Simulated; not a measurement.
# ScS (Fm-3m): further runs

The runs below take ScS through single point, equation of state, with PBE.

All numbers are computed with an electronic-structure code; they aren't measurements. Logs are shortened: lines on timing, memory, paths and dates and some standing lists are left out, and cuts for length are marked.

### 1 Starting point

Symmetry: Fm-3m, No. 225, cubic system. Conventional cell: a = 5.166 Å, b = 5.166 Å, c = 5.166 Å, α = 90.00°, β = 90.00°, γ = 90.00°. Around Sc (site symmetry m-3m) lie 6 S at 2.58 Å. S (site symmetry m-3m) has 6 Sc at 2.58 Å as nearest neighbours.

### 2 Single point, PBE, 16.20 Å³/atom (volume scaled by 0.94)

The input, input.yaml:

```yaml
crystal:
  lattice:
    - [0.0, 2.5302709188, 2.5302709188]
    - [2.5302709188, 0.0, 2.5302709188]
    - [2.5302709188, 2.5302709188, 0.0]
  atoms:
    - { symbol: Sc, position: [0.5, 0.5, 0.5] }
    - { symbol: S, position: [0.0, 0.0, 0.0] }
hamiltonian:
  xc: pbe
  pseudopotentials: { kind: paw, core: large }
kpoints:
  mp_grid: { grid: [9, 9, 9] }
scf:
  occupations: { method: fermi_dirac, width: 0.05 }
output:
  forces: true
  stress: true
  eigenvalues: true
```

Potentials or basis: built-in PAW.

Started as:

```
$ dft run input.yaml --threads 2 --pin off --max-ram 5120MiB --backend cpu --events-out ev --progress --plain --runs-dir out
```

Output:

```text
Warning: of Sc the run reads no dataset of the core that `hamiltonian.pseudopotentials.core` asks for: this build lists none beside the file that it uses, or the input names that file
Warning: RAYON_NUM_THREADS=2 ignored (pool sized by the plan → 2); use --threads N
Engine: dft, aarch64-unknown-linux-gnu
Pseudopotentials: kind: paw
Pseudopotential: Sc, paw, valence charge 11, recommended cutoff 420 eV (normal), Sc.paw
Pseudopotential: S, paw, valence charge 6, recommended cutoff 420 eV (normal), S.paw
Functional definition: PBE
  parameter kappa = 0.804
  parameter beta = 0.06672455060314922
  exchange = pbe_x(kappa = kappa, mu = beta*pi^2/3)
  correlation = pbe_c(beta = beta)
Crystal: 2 atoms, lattice volume = 32.399 Å³
Basis set: ecut = 420 eV, 609 PW (Γ), exchange–correlation on 48×48×48 points (8 copies of the dense FFT grid, shifted against one another)
Bands: 13, of which v1, the nominal top of the filled ones, is band 9 counted from 1 (8 counted from 0)
Symmetry: 48 space group operations
Space group: Fm-3m (ITA 225), of the structure as read, at distance tolerance 3.2e-5 Å
k-points: 35 of 729
Non-local potential: Sc, projectors of the file, l = 0: 3, l = 1: 2, l = 2: 3, l = 3: 1
Non-local potential: S, projectors of the file, l = 0: 2, l = 1: 2, l = 2: 2
PAW form: soft (Blöchl's): semilocal exchange-correlation on the pseudo side does not see the compensation charge
PAW one-centre angular grid: Sc, 590 points (default); XC on 64 Gauss nodes
PAW one-centre angular grid: S, 110 points (default); XC on 64 Gauss nodes
Initial density: superposition of atomic densities (neutral atoms: chi_scale 0, normalization atom), corrected by the library's trained network
Initial wavefunctions: pseudopotential atomic-orbital guess
Functional: x = pbe(κ = 0.804, μ = 0.2195149727645171), c = pbe(β = 0.06672455060314922)
SCF iter   1: F=—  HF=-3041.558749 eV  |F-HF|=—  |Δ(HF+E_count)|=         —  Δρ=1.14e-3  dr2=4.39e-4  ethr=1.77e-3  ⟨swp⟩=5.8  Hψ=5467  notcnv=0
automatic band count: the SCF goes on with 17 bands, as 13 were too few: the levels above may hold too much charge
preconditioner: auto → none  [metal: Δε(μ)=0.077 eV  Ē_g=11.786 eV  σ=0.050 eV  W_gap=0.36  n_scr=8 (ndim 8)  ℏωp=19.6 eV  f_vac=0.000  D(μ)=0.96/eV (n_scr^D=8)  sad-step TF]
SCF iter   2: F=—  HF=-3041.557520 eV  |F-HF|=—  |Δ(HF+E_count)|=   1.23e-3  Δρ=7.88e-4  dr2=3.05e-4  ethr=2.58e-6  ⟨swp⟩=2.2  Hψ=1048  notcnv=0  defer=9
SCF iter   3: F=—  HF=-3041.557528 eV  |F-HF|=—  |Δ(HF+E_count)|=   8.20e-6  Δρ=3.23e-4  dr2=3.15e-5  ethr=1.79e-6  ⟨swp⟩=2.0  Hψ=655  notcnv=0  defer=9
SCF iter   4: F=—  HF=-3041.557511 eV  |F-HF|=—  |Δ(HF+E_count)|=   1.69e-5  Δρ=1.56e-4  dr2=8.61e-6  ethr=1.85e-7  ⟨swp⟩=2.5  Hψ=778  notcnv=0  defer=9
iter 5 did not close the SCF: its close was put off for the readings that it lacked (scf_convergence_deferred on its scf_iter line)
SCF iter   5: F=-3041.557510 eV  HF=-3041.557510 eV  |F-HF|=2.59e-8  |Δ(HF+E_count)|=   1.57e-6  Δρ=7.33e-6  dr2=1.35e-8  ethr=5.06e-8  ⟨swp⟩=3.0  Hψ=839  notcnv=0  defer=9
SCF iter   6: F=-3041.557510 eV  HF=-3041.557510 eV  |F-HF|=1.81e-10  |Δ(HF+E_count)|=   2.98e-8  Δρ=8.70e-7  dr2=2.52e-10  ethr=7.92e-11  ⟨swp⟩=4.7  Hψ=2180  notcnv=0
SCF 1 converged in 6 iterations: F = -3041.557510 eV  dr2 = 2.52e-10
SCF converged after 6 iterations
Free energy (F): -3041.557510 eV
Harris-Foulkes:  -3041.557510 eV  (|F-HF|=1.81e-10)
Internal energy: -3041.549796 eV  (E = F + TS)
E sigma→0 (E₀):  -3041.553653 eV
Entropy (-TS):   -0.007714 eV (-3.857 meV/atom)
Fermi energy:    13.354396 eV
--- Per-component energies (eV) ---
  E_band       = -108.738925
  E_kinetic    = 376.903870
  E_local      = -824.866909  (includes V_loc(G=0)·N_el)
  E_nonlocal   = 110.996348
  E_hartree    = 286.075551
  E_xc         = -205.569545
  E_vxc        = -222.224522  (∫ρ·V_xc dr)
  E_paw        = -1556.316133  (= ΣΔE_a)
  E_vpaw       = -121.698650  (= ΣTr[D̂ρ^β])
  E_aug_tail   = 0.000013  (compensation charges beyond the density's cutoff)
  E_ewald      = -1228.772991
  E_smearing   = -0.007714  (= −TS)
  E_closure    = -0.000000  (closes the sum)
  Σ components = -3041.557510   (vs F -3041.557510, Δ=0.00e0)
--- Forces (eV/Å), atoms counted from 1 ---
  atom   1  Sc     0.00000000    -0.00000000    -0.00000000
  atom   2  S     -0.00000000     0.00000000    -0.00000000
  max |Σ_I F_I| component: 5.38e-29 eV/Å
--- Stress (GPa, compression-positive) ---
       11.043264       0.000000      -0.000000
        0.000000      11.043264       0.000000
        0.000000      -0.000000      11.043264
  P = ⅓ Tr σ = 11.0433 GPa (110.433 kbar)
--- Band table (eV; the first three rows and the last of 35) ---
  k-point 0: bands = ["-36.7427", "-15.3569", "-15.3569", "-15.3569", "-2.5107", "10.4215", "10.4215", "10.4215", "12.9937", "12.9937", "12.9937", "13.5514", "13.5514", "16.6384", "22.1489", "24.1020", "24.1020"]
  k-point 1: bands = ["-36.7399", "-15.3884", "-15.3595", "-15.3595", "-2.3540", "9.5505", "9.9531", "9.9531", "13.2291", "13.2291", "13.2674", "14.1867", "14.1867", "17.2931", "22.0389", "23.8366", "23.8366"]
  k-point 2: bands = ["-36.7328", "-15.4668", "-15.3661", "-15.3661", "-1.9274", "7.9796", "9.1687", "9.1687", "13.6559", "13.7807", "13.7807", "15.5560", "15.5560", "18.3575", "21.5747", "22.8148", "22.8148"]
  k-point 34: bands = ["-36.7116", "-15.5173", "-15.4847", "-15.4381", "-1.0216", "7.0816", "7.6197", "7.9704", "13.8342", "14.6494", "15.5386", "15.9144", "16.2295", "20.5452", "20.9589", "21.3314", "22.9701"]
```

It took 0.6 s on 2 threads of Arm Neoverse V2, shared host; peak memory 0.29 GiB.

Results:

```
Free energy            : -3041.5575 eV
Pressure               : 11.0 GPa
Band gap on the k mesh : none (metal or under the smearing width)
```

### 3 Single point, PBE, 16.54 Å³/atom (volume scaled by 0.96)

Edit input.yaml of step 2 so:

```diff
@@ -2,5 +2,5 @@
   lattice:
-    - [0.0, 2.5302709188, 2.5302709188]
-    - [2.5302709188, 0.0, 2.5302709188]
-    - [2.5302709188, 2.5302709188, 0.0]
+    - [0.0, 2.5480903152, 2.5480903152]
+    - [2.5480903152, 0.0, 2.5480903152]
+    - [2.5480903152, 2.5480903152, 0.0]
   atoms:
@@ -19 +19,5 @@
   eigenvalues: true
+  write_density: true
+  write_potential: true
+  elf: true
+  volumetric_format: npy
```

Potentials or basis: built-in PAW.

Started as:

```
$ dft run input.yaml --threads 2 --pin off --max-ram 5120MiB --backend cpu --events-out ev --progress --plain --runs-dir out
```

Run time: 0.74 s. Hardware: 2 threads of Arm Neoverse V2, shared host; peak memory 0.3 GiB.

The run converged. Its results:

```yaml
Free_energy: -3041.5986 eV
Pressure: 8.1 GPa
Band_gap_on_the_k_mesh: none (metal or under the smearing width)
```

### 4 Single point, PBE, 16.89 Å³/atom (volume scaled by 0.98)

The input, input.yaml:

```yaml
crystal:
  lattice:
    - [0.0, 2.5656639072, 2.5656639072]
    - [2.5656639072, 0.0, 2.5656639072]
    - [2.5656639072, 2.5656639072, 0.0]
  atoms:
    - { symbol: Sc, position: [0.5, 0.5, 0.5] }
    - { symbol: S, position: [0.0, 0.0, 0.0] }
hamiltonian:
  xc: pbe
  pseudopotentials: { kind: paw, core: large }
kpoints:
  mp_grid: { grid: [9, 9, 9] }
scf:
  occupations: { method: fermi_dirac, width: 0.05 }
output:
  forces: true
  stress: true
  eigenvalues: true
```

Started as:

```
$ dft run input.yaml --threads 2 --pin off --max-ram 5120MiB --backend cpu --events-out ev --progress --plain --runs-dir out
```

Wall time 0.63 s (2 threads of Arm Neoverse V2, shared host); peak memory 0.29 GiB.

Results (log left out):

```
Free energy            : -3041.6278 eV
Pressure               : 5.5 GPa
Band gap on the k mesh : none (metal or under the smearing width)
```

### 5 Single point, PBE, 17.23 Å³/atom

Edit input.yaml of step 4 so:

```diff
@@ -2,5 +2,5 @@
   lattice:
-    - [0.0, 2.5656639072, 2.5656639072]
-    - [2.5656639072, 0.0, 2.5656639072]
-    - [2.5656639072, 2.5656639072, 0.0]
+    - [0.0, 2.583, 2.583]
+    - [2.583, 0.0, 2.583]
+    - [2.583, 2.583, 0.0]
   atoms:
```

Started as:

```
$ dft run input.yaml --threads 2 --pin off --max-ram 5120MiB --backend cpu --events-out ev --progress --plain --runs-dir out
```

Run time: 0.62 s. Hardware: 2 threads of Arm Neoverse V2, shared host; peak memory 0.29 GiB.

The run converged. Its results:

| Property | Result |
| --- | --- |
| Free energy | -3041.6463 eV |
| Pressure | 3.1 GPa |
| Band gap on the k mesh | none (metal or under the smearing width) |

### 6 Single point, PBE, 17.58 Å³/atom (volume scaled by 1.02)

Edit input.yaml of step 5 so:

```diff
@@ -2,5 +2,5 @@
   lattice:
-    - [0.0, 2.583, 2.583]
-    - [2.583, 0.0, 2.583]
-    - [2.583, 2.583, 0.0]
+    - [0.0, 2.6001064588, 2.6001064588]
+    - [2.6001064588, 0.0, 2.6001064588]
+    - [2.6001064588, 2.6001064588, 0.0]
   atoms:
@@ -19 +19,5 @@
   eigenvalues: true
+  write_density: true
+  write_potential: true
+  elf: true
+  volumetric_format: npy
```

Potentials or basis: built-in PAW.

Started as:

```
$ dft run input.yaml --threads 2 --pin off --max-ram 5120MiB --backend cpu --events-out ev --progress --plain --runs-dir out
```

Wall time 0.84 s (2 threads of Arm Neoverse V2, shared host); peak memory 0.3 GiB.

Results (log left out):

- Free energy: -3041.6550 eV
- Pressure: 1.0 GPa
- Band gap on the k mesh: none (metal or under the smearing width)

### 7 Single point, PBE, 17.92 Å³/atom (volume scaled by 1.04)

The input, input.yaml:

```yaml
crystal:
  lattice:
    - [0.0, 2.6169907401, 2.6169907401]
    - [2.6169907401, 0.0, 2.6169907401]
    - [2.6169907401, 2.6169907401, 0.0]
  atoms:
    - { symbol: Sc, position: [0.5, 0.5, 0.5] }
    - { symbol: S, position: [0.0, 0.0, 0.0] }
hamiltonian:
  xc: pbe
  pseudopotentials: { kind: paw, core: large }
kpoints:
  mp_grid: { grid: [9, 9, 9] }
scf:
  occupations: { method: fermi_dirac, width: 0.05 }
output:
  forces: true
  stress: true
  eigenvalues: true
```

Started as:

```
$ dft run input.yaml --threads 2 --pin off --max-ram 5120MiB --backend cpu --events-out ev --progress --plain --runs-dir out
```

It took 0.7 s on 2 threads of Arm Neoverse V2, shared host; peak memory 0.3 GiB.

Results (log left out):

| Quantity | Value |
| --- | --- |
| Free energy | -3041.6550 eV |
| Pressure | -1.0 GPa |
| Band gap on the k mesh | none (metal or under the smearing width) |

### 8 Single point, PBE, 18.27 Å³/atom (volume scaled by 1.06)

Edit input.yaml of step 7 so:

```diff
@@ -2,5 +2,5 @@
   lattice:
-    - [0.0, 2.6169907401, 2.6169907401]
-    - [2.6169907401, 0.0, 2.6169907401]
-    - [2.6169907401, 2.6169907401, 0.0]
+    - [0.0, 2.6336599203, 2.6336599203]
+    - [2.6336599203, 0.0, 2.6336599203]
+    - [2.6336599203, 2.6336599203, 0.0]
   atoms:
```

Started as:

```
$ dft run input.yaml --threads 2 --pin off --max-ram 5120MiB --backend cpu --events-out ev --progress --plain --runs-dir out
```

Run time: 0.7 s. Hardware: 2 threads of Arm Neoverse V2, shared host; peak memory 0.3 GiB.

The run converged. Its results:

```
Free energy            : -3041.6471 eV
Pressure               : -2.7 GPa
Band gap on the k mesh : none (metal or under the smearing width)
```

### 9 Equation of state, PBE

Potentials or basis: built-in PAW large core.

This step only gathers the single runs of the series.

Results:

```
Equilibrium volume                      : 17.75 Å³/atom
Bulk modulus                            : 100 GPa
Pressure derivative of the bulk modulus : 4.2
```

Energy against volume, from the lowest point:
| volume (Å³/atom) | energy (meV/atom) |
| --- | --- |
| 16.199 | 48.76 |
| 16.544 | 28.19 |
| 16.889 | 13.59 |
| 17.233 | 4.37 |
| 17.578 | 0.00 |
| 17.923 | 0.01 |
| 18.267 | 3.98 |

Caveat: this set keeps more shells in the core, which shifts pressures and gaps. Zero-point motion and thermal expansion aren't in these numbers.
